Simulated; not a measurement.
**All-electron card of Na$_{3}$N**

```
CELL_PARAMETERS angstrom
4.72500 0.00000 0.00000
0.00000 4.72500 0.00000
0.00000 0.00000 4.72500
ATOMIC_POSITIONS crystal
Na 0.50000 0.00000 0.00000
Na 0.00000 0.50000 0.00000
Na 0.00000 0.00000 0.50000
N 0.00000 0.00000 0.00000
```

Atom numbers follow the list: Na1, Na2, Na3, N4.

The conventional cell has a = 4.725 Å, b = 4.725 Å, c = 4.725 Å, α = 90.00°, β = 90.00°, γ = 90.00°. Na (atom 1) has 2 N at 2.36 Å as nearest neighbours. N (atom 4) is surrounded by 6 Na at 2.36 Å.

The cell is a measured one (Crystallography Open Database entry 4308277); the temperature and pressure of the measurement aren't taken into account, and nothing was relaxed.

All numbers are computed: DFT, PBE, all-electron LAPW, scalar-relativistic; DFT, PBE, PAW with the program's default frozen-core files, scalar-relativistic.

For LAPW: a Γ-centred 7×7×7 k mesh, Fermi–Dirac smearing of 0.02 eV, basis error target 1 meV/atom, no spin polarisation. PAW takes a cutoff of 420 eV at this cell. The runs share mesh, smearing and spin set-up. Values come from LAPW unless marked.

* Pressure at this cell: 0.27 GPa
* Band gap: none at this level of theory (metallic, semimetallic, or a small gap that the functional closes)
* Density of states at the Fermi level (0.2 eV bin): 0.42 states/eV per cell
* Löwdin charges (with 0.16 e of the cell spilling out of the atomic basis, so their sizes and signs hang on that basis): Na1 0.50, N4 -1.35 e
* Bader charges (from the PAW run): Na1 +0.69, N4 -2.07 e
* Volume per atom: 26.37 Å³

Time and hardware: of two timed runs behind this (inputs of 4 atoms), the shorter took 19 s of wall time and the longer 32 s, on one thread (processor not recorded). The program was a development build.
